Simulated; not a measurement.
**Ta2C: how well frozen cores do**

The same cell of Ta2C is computed with full-potential LAPW, frozen-core PAW and all-electron PAW on datasets made for the crystal, to set the results side by side.

Method: DFT PBE, scalar-relativistic.

## 1. Starting point

It takes space group P-3m1 (No. 164, trigonal). The conventional cell has a = 3.106 Å, b = 3.106 Å, c = 4.946 Å, α = 90.00°, β = 90.00°, γ = 120.00°. Around Ta (site symmetry 3m) lie 3 C at 2.18 Å. Around C (site symmetry -3m) lie 6 Ta at 2.18 Å.

Structure file:

```
Ta C
1.0
     3.10590    0.00000    0.00000
    -1.55295    2.68979    0.00000
     0.00000    0.00000    4.94640
Ta C
2 1
Direct
  0.33333 0.66667 0.25201
  0.66667 0.33333 0.74799
  0.00000 0.00000 0.00000
```

The structure is an experimental refinement, used without relaxation.

Atoms are numbered in the order of the input: Ta1, Ta2, C3.

## 2. Full-potential LAPW

Contents of input.yaml:

```yaml
crystal:
  lattice:
    - [3.1059007354, 0.0, 0.0]
    - [-1.5529503677, 2.6897889385, 0.0]
    - [0.0, 0.0, 4.9464]
  atoms:
    - { symbol: Ta, position: [0.3333333333, 0.6666666667, 0.25201] }
    - { symbol: Ta, position: [0.6666666667, 0.3333333333, 0.74799] }
    - { symbol: C, position: [0.0, 0.0, 0.0] }
kpoints:
  mp_grid: { grid: [15, 15, 8] }
  band_path:
    path:
      - [0.0, 0.0, 0.0]
      - [0.5, 0.0, 0.0]
      - [0.3333333333, 0.3333333333, 0.0]
      - [0.0, 0.0, 0.0]
      - [0.0, 0.0, 0.5]
      - [0.5, 0.0, 0.5]
      - [0.3333333333, 0.3333333333, 0.5]
      - [0.0, 0.0, 0.5]
      - [0.5, 0.0, 0.5]
    npoints: 8
scf:
  occupations: { method: fermi_dirac, width: 0.05 }
hamiltonian:
  xc: pbe
  pseudopotentials: { kind: all_electron, lapw: { basis_error: 0.001 } }
output:
  forces: true
  stress: true
  eigenvalues: true
  populations: true
  dos: { projected: true, de: 0.2, e_range: [-14, 8] }
```

## 3. Frozen-core PAW

Changes to input.yaml since step 2:

```diff
@@ -27,3 +27,3 @@
   xc: pbe
-  pseudopotentials: { kind: all_electron, lapw: { basis_error: 0.001 } }
+  pseudopotentials: { kind: paw }
 output:
@@ -32,3 +32,5 @@
   eigenvalues: true
+  efg: { contact_densities: true }
   populations: true
+  bader: true
   dos: { projected: true, de: 0.2, e_range: [-14, 8] }
```

## 4. All-electron PAW on datasets made for the crystal

Changes to input.yaml since step 3:

```diff
@@ -27,3 +27,3 @@
   xc: pbe
-  pseudopotentials: { kind: paw }
+  pseudopotentials: { kind: all_electron, datasets: crystal }
 output:
@@ -33,4 +33 @@
   efg: { contact_densities: true }
-  populations: true
-  bader: true
-  dos: { projected: true, de: 0.2, e_range: [-14, 8] }
```

(Steps that only read results are left out.)

Q: Predict the outcome of this session. Wanted: pressure; gap; largest force; Bader charges.

As calculated:

```
           quantity                                               value
           pressure      LAPW 4.01, PAW 4.02, crystal datasets 4.00 GPa
         gap (LAPW)                                                none
      largest force  LAPW 0.242, PAW 0.242, crystal datasets 0.242 eV/Å
Bader charges (PAW)                               Ta1 +0.96, C3 -1.92 e
```

In words: The pressure of 4.0 GPa pushes the cell to expand, with the atoms held in place. Bands cross the Fermi level: the crystal is a metal at this level. Within 0.3 eV of the Fermi level the largest projected share is Ta 5d (94 %). The projection holds only the free atom's occupied shells (Ta 6s, Ta 5d, C 2p in this range). The field gradient at Ta1, the largest by crystal datasets, is -8.23 by PAW and -8.02 by crystal datasets (10²¹ V/m²), within 5 %. Spin–orbit coupling is left out, which moves gradients at and beside heavy atoms by some per cent and at worst by a factor of two. In pressure, PAW differs from LAPW by +0.01 GPa. The forces differ by at most 1 meV/Å in a component, on a largest force of 0.242 eV/Å. The price, with the outputs that each input asks for: 88 s for LAPW against 28 s for PAW, about 3 to one. Spin-orbit coupling is left out, though the cell holds Ta; in elements this heavy it can shift bands and gaps by tenths of an eV.

Time and hardware: 3 timed runs behind this (inputs of 3 atoms) took 28 to 88 s of wall time each, on one thread (processor not recorded). The program was a development build.
